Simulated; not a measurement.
Crystal: TiVCN.

```xyz
4
Lattice="1.4877 0.8589 4.8954 -1.4877 0.8589 4.8954 0.0000 -1.7179 4.8954" Properties=species:S:1:pos:R:3 pbc="T T T"
V     0.0000    0.0000    3.7107
Ti    0.0000    0.0000   10.9891
N     0.0000    0.0000    7.3654
C     0.0000    0.0000   14.6503
```

The cell comes from a database or a generator and needn't be the stable form of this composition.

- Program: an electronic-structure code
- Task: single point
- Functional: PBEsol
- Potentials or basis: all-electron LAPW, scalar-relativistic
- Cutoff: 339 eV (chosen from the basis error)
- Basis error allowed: 0.001 eV/atom
- k mesh: 10 × 10 × 10
- Occupations: fermi-dirac, width 0.05 eV
- Spin: collinear spin, ferromagnetic start
- Starting moments: [2.0, 1.0, 0.0, 0.0] μB

On this cell: pressure -10.0 GPa; largest force 0.088 eV/Å; net moment 0.00 μB per cell; band gap on the k mesh none (metal or under the smearing width).

The same run follows on a disturbed copy (atoms moved at random, drawn with an rms of 0.05 Å):

```
V Ti N C
1.0
     1.48770    0.85893    4.89541
    -1.48770    0.85893    4.89541
     0.00000   -1.71785    4.89541
V Ti N C
1 1 1 1
Direct
  0.25254 0.22804 0.27608
  0.74217 0.72735 0.77140
  0.50954 0.49452 0.50642
  0.00873 0.99177 0.99304
```

Question: What does the disturbed cell give?

Answer: The energy (extrapolated to zero smearing) moves by +15.0 meV/atom; pressure -9.2 GPa; largest force 1.028 eV/Å; net moment 0.00 μB per cell; band gap on the k mesh none (metal or under the smearing width).

Forces on the atoms (eV/Å):
```
V   -0.089  0.618  0.102
Ti   0.006  0.698  0.499
N    0.060 -0.294 -0.488
C    0.024 -1.022 -0.112
```

Stress tensor (GPa, compression positive):
```
-8.84  0.06  0.18
 0.06 -9.05  0.13
 0.18  0.13 -9.60
```

Caveats: the starting moments weren't kept.

Of two timed runs behind this (PBEsol single point; inputs of 4 atoms), the shorter took 80 s of wall time and the longer 5.4 min, on 4 threads of Arm Neoverse V1. Launch command: `dft run input.yaml --threads 4 --pin off --max-ram 12288MiB --backend cpu --events-out ev --progress --plain --runs-dir out`. The hosts were shared with other jobs. The program was a development build.
